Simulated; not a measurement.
## Relaxing CaZn

Level of theory: DFT PBEsol, scalar-relativistic, plane waves, PAW. Run with 420 eV cutoff, 12×12×12 k-mesh, Gaussian smearing of 0.10 eV, no spin polarisation.

What was changed in MgZn: Mg → Ca on all its sites, cell and atoms relaxed.

Input:

```yaml
crystal:
  lattice:
    - [3.5445105468, 0.0, 0.0]
    - [0.0, 3.5445105468, 0.0]
    - [0.0, 0.0, 3.5445105468]
  atoms:
    - { symbol: Ca, position: [0.0, 0.0, 0.0] }
    - { symbol: Zn, position: [0.5, 0.5, 0.5] }
basis:
  ecutwfc: 420
kpoints:
  mp_grid: { grid: [12, 12, 12] }
hamiltonian:
  xc: pbesol
scf:
  occupations: { method: gaussian, width: 0.1 }
output:
  forces: true
  stress: true
  eigenvalues: true
relax:
  adjacent_minimum: "off"
  f_tol: 0.01
  max_steps: 60
  cell: { stress_tol: 0.1 }
```

F is the free energy. Steps run on the plane waves of an earlier cell, but the last one, and at times one on the way, on a freshly chosen basis, so a repeated geometry can differ a little in energy.

Steps:

| step | F − F(1) (eV) | largest force component (eV/Å) | V (Å³/atom) | P (GPa) |
| --- | --- | --- | --- | --- |
| 1 | 0.0000 | 0.000 | 22.266 | 2.38 |
| 2 | -0.0179 | 0.000 | 23.464 | 0.16 |
| 3 | -0.0180 | 0.000 | 23.558 | 0.01 |
| 4 | -0.0184 | 0.000 | 23.558 | 0.02 |

Relaxed structure:

```cif
data_structure
_symmetry_space_group_name_H-M 'P 1'
_symmetry_Int_Tables_number 1
_cell_length_a 3.6118
_cell_length_b 3.6118
_cell_length_c 3.6118
_cell_angle_alpha 90.000
_cell_angle_beta 90.000
_cell_angle_gamma 90.000
_cell_volume 47.12
loop_
_atom_site_label
_atom_site_type_symbol
_atom_site_fract_x
_atom_site_fract_y
_atom_site_fract_z
_atom_site_occupancy
Ca1 Ca 0.00000 0.00000 0.00000 1
Zn1 Zn 0.50000 0.50000 0.50000 1
```

The structure is cubic, space group Pm-3m (No. 221). Conventional cell: a = 3.612 Å, b = 3.612 Å, c = 3.612 Å, α = 90.00°, β = 90.00°, γ = 90.00°. Around Ca (site symmetry m-3m) lie 8 Zn at 3.13 Å. Zn (site symmetry m-3m) is surrounded by 8 Ca at 3.13 Å.

The run converged. The run took of the order of 10 core-seconds.